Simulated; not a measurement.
A plane-wave DFT run (scalar-relativistic PAW potentials unless the input names others): input and command.

```yaml
crystal:
  lattice:
    - [0.0, 2.1833298487, 2.1833298487]
    - [2.1833298487, 0.0, 2.1833298487]
    - [2.1833298487, 2.1833298487, 0.0]
  atoms:
    - { symbol: Al, position: [0.0, 0.0, 0.0] }
    - { symbol: "N", position: [0.75, 0.75, 0.75] }
basis:
  ecutwfc: 420
kpoints:
  mp_grid: { grid: [10, 10, 10] }
hamiltonian:
  xc: pbe
scf:
  max_iter: 60
output:
  forces: true
  eigenvalues: true
  stress: true
```

```bash
dft run input.yaml --threads 1 --pin off --max-ram 2560MiB --backend cpu --events-out ev --progress --plain --runs-dir out
```

Q: What is wrong with this input?

A: The program refuses it, because of no occupation method (scf.occupations: {"method": "gaussian", "width": 0.02} → not typed). With the sound run's settings it is accepted.

Abridged log:
```
Error: YAML parse error: `scf.occupations.method` is required: fixed only where the cell keeps a band gap throughout the run, explicit beside scf.occupations.values (under evaluate: without them), else a smearing such as fermi_dirac (scf.occupations.width is optional; its entry in the input reference gives the default)
```